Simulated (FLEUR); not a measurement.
Input of a FLEUR MaX-R8.1 (later development tree) run:

inp.xml

```xml
<?xml version="1.0" encoding="UTF-8" standalone="no"?>
<fleurInput fleurInputVersion="0.39">
   <comment>
      TaRu                                                                                                
   </comment>
   <calculationSetup>
      <cutoffs Kmax="4.36" Gmax="13.5" GmaxXC="13.5" numbands="0"/>
      <scfLoop itmax="60" minDistance="0.00001" maxIterBroyd="15" imix="Anderson" alpha="0.05" precondParam="0.0" spinf="2.0" sdNocoIR="T"/>
      <coreElectrons ctail="T" frcor="F" kcrel="0" coretail_lmax="0"/>
      <xcFunctional name="PBEs" relativisticCorrections="F"/>
      <magnetism jspins="1"/>
      <soc l_soc="F" theta="0.0" phi="0.0" spav="F"/>
      <expertModes spex="0" secvar="F"/>
      <geometryOptimization l_f="F" forcealpha="1.0" forcemix="BFGS" epsdisp="0.00001" epsforce="0.00001"/>
      <ldaU l_linMix="F" mixParam="0.05" spinf="1.0"/>
   </calculationSetup>
   <cell>
      <bzIntegration valenceElectrons="43.0" mode="hist" fermiSmearingEnergy="0.00183747">
         <kPointListSelection listName="default-1"/>
         <!-- k-points included here -->
         <xi:include xmlns:xi="http://www.w3.org/2001/XInclude" href="kpts.xml"> </xi:include>
      </bzIntegration>
      <!-- symmetry operations included here -->
      <xi:include xmlns:xi="http://www.w3.org/2001/XInclude" href="sym.xml"> </xi:include>
      <bulkLattice scale="1.0">
         <bravaisMatrix>
            <row-1>    3.1258375566756014    -4.4250072598029799     0.0000000000000000</row-1>
            <row-2>    3.1258375566756014     4.4250072598029799     0.0000000000000000</row-2>
            <row-3>    0.0000000000000000     0.0000000000000000     7.8658394847359059</row-3>
         </bravaisMatrix>
      </bulkLattice>
   </cell>
   <atomSpecies>
      <species name="Tantalum (Ta)" element="Ta" atomicNumber="73">
         <mtSphere radius="2.36" gridPoints="787" logIncrement="0.017"/>
         <atomicCutoffs lmax="10" lnonsphr="10"/>
         <electronConfig flipSpins="F">
            <coreConfig>(1s1/2) (2s1/2) (2p1/2) (2p3/2) (3s1/2) (3p1/2) (3p3/2) (4s1/2) (3d3/2) (3d5/2) (4p1/2) (4p3/2) (4d3/2) (4d5/2)</coreConfig>
            <valenceConfig>(5s1/2) (5p1/2) (5p3/2) (6s1/2) (4f5/2) (4f7/2) (5d3/2) (5d5/2)</valenceConfig>
            <stateOccupation state="(5d3/2)" spinUp="0.600000" spinDown="0.600000"/>
            <stateOccupation state="(5d5/2)" spinUp="0.900000" spinDown="0.900000"/>
         </electronConfig>
         <energyParameters s="6" p="6" d="5" f="4"/>
         <lo type="SCLO" l="0" n="5" eDeriv="0"/>
         <lo type="SCLO" l="1" n="5" eDeriv="0"/>
         <lo type="SCLO" l="2" n="5" eDeriv="2"/>
         <lo type="SCLO" l="3" n="4" eDeriv="2"/>
      </species>
      <species name="Ruthenium (Ru)" element="Ru" atomicNumber="44">
         <mtSphere radius="2.25" gridPoints="751" logIncrement="0.017"/>
         <atomicCutoffs lmax="9" lnonsphr="9"/>
         <electronConfig flipSpins="F">
            <coreConfig>(1s1/2) (2s1/2) (2p1/2) (2p3/2) (3s1/2) (3p1/2) (3p3/2) (3d3/2) (3d5/2)</coreConfig>
            <valenceConfig>(4s1/2) (4p1/2) (4p3/2) (5s1/2) (4d3/2) (4d5/2)</valenceConfig>
            <stateOccupation state="(5s1/2)" spinUp="0.500000" spinDown="0.500000"/>
            <stateOccupation state="(4d3/2)" spinUp="1.400000" spinDown="1.400000"/>
            <stateOccupation state="(4d5/2)" spinUp="2.100000" spinDown="2.100000"/>
         </electronConfig>
         <energyParameters s="5" p="5" d="4" f="4"/>
         <lo type="SCLO" l="0" n="4" eDeriv="0"/>
         <lo type="SCLO" l="1" n="4" eDeriv="0"/>
         <lo type="SCLO" l="1" n="4" eDeriv="1"/>
         <lo type="SCLO" l="2" n="4" eDeriv="2"/>
         <lo type="SCLO" l="3" n="4" eDeriv="2"/>
      </species>
   </atomSpecies>
   <atomGroups>
      <atomGroup species="Tantalum (Ta)">
         <relPos label="                   1">1.000/2.000 1.000/2.000 1.000/2.000</relPos>
         <force calculate="T" relaxXYZ="TTT"/>
      </atomGroup>
      <atomGroup species="Ruthenium (Ru)">
         <relPos label="                   2">.0000000000 .0000000000 .0000000000</relPos>
         <force calculate="T" relaxXYZ="TTT"/>
      </atomGroup>
   </atomGroups>
   <output dos="F" band="F" slice="F">
      <checks vchk="F" cdinf="F"/>
      <bandDOS minEnergy="-.5*Htr" maxEnergy="0.5*Htr" sigma="0.015" storeEVData="T"/>
      <vacuumDOS vacdos="F" integ="F" star="F" nstars="0" locx1="0.0" locy1="0.0" locx2="0.0" locy2="0.0" nstm="0" tworkf="0.0"/>
      <unfoldingBand unfoldBand="F" supercellX="1" supercellY="1" supercellZ="1"/>
      <plotting iplot="0" polar="F">
         <plot TwoD="T" vec1="  1.0  0.0  0.0" vec2="  0.0  1.0  0.0" vec3="  0.0  0.0  1.0" zero="  0.0  0.0  0.0" file="plot"/>
      </plotting>
      <chargeDensitySlicing numkpt="0" minEigenval="0.0" maxEigenval="0.0" nnne="0" pallst="F"/>
      <specialOutput eonly="F"/>
      <moessbauerParams electricFieldGradient="T" isomerShift="T" coreHyperfine="T" valenceHyperfine="T"/>
      <magneticCircularDichroism mcd="F" energyLo="-10.0" energyUp="0.0"/>
   </output>
  <!-- We include the file relax.xml here to enable relaxations (see documentation) -->
  <xi:include xmlns:xi="http://www.w3.org/2001/XInclude" href="relax.xml"> <xi:fallback/> </xi:include>
</fleurInput>
```

Contents of crystal.txt:

```
TaRu
&input cartesian=F /
1.6541220000  -2.3416130000  0.0000000000
1.6541220000  2.3416130000  0.0000000000
0.0000000000  0.0000000000  4.1624230000
1.8897261246
1.0 1.0 1.0

2
73 0.5000000000  0.5000000000  0.5000000000
44 0.0000000000  0.0000000000  0.0000000000

&kpt div1=10 div2=10 div3=7 gamma=T /
```

File inp.xml (dos):

```
<?xml version="1.0" encoding="UTF-8" standalone="no"?>
<fleurInput fleurInputVersion="0.39">
   <comment>
      TaRu                                                                                                
   </comment>
   <calculationSetup>
      <cutoffs Kmax="4.36" Gmax="13.5" GmaxXC="13.5" numbands="0"/>
      <scfLoop itmax="60" minDistance="0.00001" maxIterBroyd="15" imix="Anderson" alpha="0.05" precondParam="0.0" spinf="2.0" sdNocoIR="T"/>
      <coreElectrons ctail="T" frcor="F" kcrel="0" coretail_lmax="0"/>
      <xcFunctional name="PBEs" relativisticCorrections="F"/>
      <magnetism jspins="1"/>
      <soc l_soc="F" theta="0.0" phi="0.0" spav="F"/>
      <expertModes spex="0" secvar="F"/>
      <geometryOptimization l_f="F" forcealpha="1.0" forcemix="BFGS" epsdisp="0.00001" epsforce="0.00001"/>
      <ldaU l_linMix="F" mixParam="0.05" spinf="1.0"/>
   </calculationSetup>
   <cell>
      <bzIntegration valenceElectrons="43.0" mode="hist" fermiSmearingEnergy="0.00183747">
         <kPointListSelection listName="default-1"/>
         <!-- k-points included here -->
         <xi:include xmlns:xi="http://www.w3.org/2001/XInclude" href="kpts.xml"> </xi:include>
      </bzIntegration>
      <!-- symmetry operations included here -->
      <xi:include xmlns:xi="http://www.w3.org/2001/XInclude" href="sym.xml"> </xi:include>
      <bulkLattice scale="1.0">
         <bravaisMatrix>
            <row-1>    3.1258375566756014    -4.4250072598029799     0.0000000000000000</row-1>
            <row-2>    3.1258375566756014     4.4250072598029799     0.0000000000000000</row-2>
            <row-3>    0.0000000000000000     0.0000000000000000     7.8658394847359059</row-3>
         </bravaisMatrix>
      </bulkLattice>
   </cell>
   <atomSpecies>
      <species name="Tantalum (Ta)" element="Ta" atomicNumber="73">
         <mtSphere radius="2.36" gridPoints="787" logIncrement="0.017"/>
         <atomicCutoffs lmax="10" lnonsphr="10"/>
         <electronConfig flipSpins="F">
            <coreConfig>(1s1/2) (2s1/2) (2p1/2) (2p3/2) (3s1/2) (3p1/2) (3p3/2) (4s1/2) (3d3/2) (3d5/2) (4p1/2) (4p3/2) (4d3/2) (4d5/2)</coreConfig>
            <valenceConfig>(5s1/2) (5p1/2) (5p3/2) (6s1/2) (4f5/2) (4f7/2) (5d3/2) (5d5/2)</valenceConfig>
            <stateOccupation state="(5d3/2)" spinUp="0.600000" spinDown="0.600000"/>
            <stateOccupation state="(5d5/2)" spinUp="0.900000" spinDown="0.900000"/>
         </electronConfig>
         <energyParameters s="6" p="6" d="5" f="4"/>
         <lo type="SCLO" l="0" n="5" eDeriv="0"/>
         <lo type="SCLO" l="1" n="5" eDeriv="0"/>
         <lo type="SCLO" l="2" n="5" eDeriv="2"/>
         <lo type="SCLO" l="3" n="4" eDeriv="2"/>
      </species>
      <species name="Ruthenium (Ru)" element="Ru" atomicNumber="44">
         <mtSphere radius="2.25" gridPoints="751" logIncrement="0.017"/>
         <atomicCutoffs lmax="9" lnonsphr="9"/>
         <electronConfig flipSpins="F">
            <coreConfig>(1s1/2) (2s1/2) (2p1/2) (2p3/2) (3s1/2) (3p1/2) (3p3/2) (3d3/2) (3d5/2)</coreConfig>
            <valenceConfig>(4s1/2) (4p1/2) (4p3/2) (5s1/2) (4d3/2) (4d5/2)</valenceConfig>
            <stateOccupation state="(5s1/2)" spinUp="0.500000" spinDown="0.500000"/>
            <stateOccupation state="(4d3/2)" spinUp="1.400000" spinDown="1.400000"/>
            <stateOccupation state="(4d5/2)" spinUp="2.100000" spinDown="2.100000"/>
         </electronConfig>
         <energyParameters s="5" p="5" d="4" f="4"/>
         <lo type="SCLO" l="0" n="4" eDeriv="0"/>
         <lo type="SCLO" l="1" n="4" eDeriv="0"/>
         <lo type="SCLO" l="1" n="4" eDeriv="1"/>
         <lo type="SCLO" l="2" n="4" eDeriv="2"/>
         <lo type="SCLO" l="3" n="4" eDeriv="2"/>
      </species>
   </atomSpecies>
   <atomGroups>
      <atomGroup species="Tantalum (Ta)">
         <relPos label="                   1">1.000/2.000 1.000/2.000 1.000/2.000</relPos>
         <force calculate="T" relaxXYZ="TTT"/>
      </atomGroup>
      <atomGroup species="Ruthenium (Ru)">
         <relPos label="                   2">.0000000000 .0000000000 .0000000000</relPos>
         <force calculate="T" relaxXYZ="TTT"/>
      </atomGroup>
   </atomGroups>
   <output dos="T" band="F" slice="F">
      <checks vchk="F" cdinf="F"/>
      <bandDOS minEnergy="-0.8*Htr" maxEnergy="0.5*Htr" sigma="0.005" storeEVData="T"/>
      <vacuumDOS vacdos="F" integ="F" star="F" nstars="0" locx1="0.0" locy1="0.0" locx2="0.0" locy2="0.0" nstm="0" tworkf="0.0"/>
      <unfoldingBand unfoldBand="F" supercellX="1" supercellY="1" supercellZ="1"/>
      <plotting iplot="0" polar="F">
         <plot TwoD="T" vec1="  1.0  0.0  0.0" vec2="  0.0  1.0  0.0" vec3="  0.0  0.0  1.0" zero="  0.0  0.0  0.0" file="plot"/>
      </plotting>
      <chargeDensitySlicing numkpt="0" minEigenval="0.0" maxEigenval="0.0" nnne="0" pallst="F"/>
      <specialOutput eonly="F"/>
      <moessbauerParams electricFieldGradient="T" isomerShift="T" coreHyperfine="T" valenceHyperfine="T"/>
      <magneticCircularDichroism mcd="F" energyLo="-10.0" energyUp="0.0"/>
   </output>
  <!-- We include the file relax.xml here to enable relaxations (see documentation) -->
  <xi:include xmlns:xi="http://www.w3.org/2001/XInclude" href="relax.xml"> <xi:fallback/> </xi:include>
</fleurInput>
```

Potentials or basis: all-electron, FLAPW.

Command:

```console
$ inpgen -f crystal.txt -profile fastHighL
$ # inp.xml edited to the form shown
$ fleur_MPI
$ fleur_MPI   # second run, on inp.xml (dos)
```

Problem. Estimate the band gap on the k mesh.

Solution. None (metal or under the smearing width).

States per cell in windows of 1 eV (zero at the Fermi level; states under -8 eV left out):
```tsv
from (eV)	total	MT:2d	INT	MT:1d	MT:1s	MT:2s	MT:1p
-8.0	0.13	0.00	0.08	0.00	0.02	0.02	0.00
-7.0	0.22	0.01	0.14	0.00	0.04	0.02	0.00
-6.0	0.84	0.17	0.42	0.08	0.09	0.05	0.01
-5.0	2.45	0.84	1.02	0.34	0.08	0.09	0.04
-4.0	2.65	1.27	0.85	0.41	0.01	0.03	0.04
-3.0	2.77	1.39	0.81	0.43	0.01	0.02	0.06
```

The run has no spin-orbit coupling, so splittings on Ta are missing.

Cost: the FLEUR run behind this (2 atoms in its input) took 2.3 min (wall time) on one thread of Arm Neoverse V2. Command: `inpgen -f crystal.txt -profile fastHighL; fleur_MPI; fleur_MPI (dos)`. The host was shared with other jobs, which can slow a run.
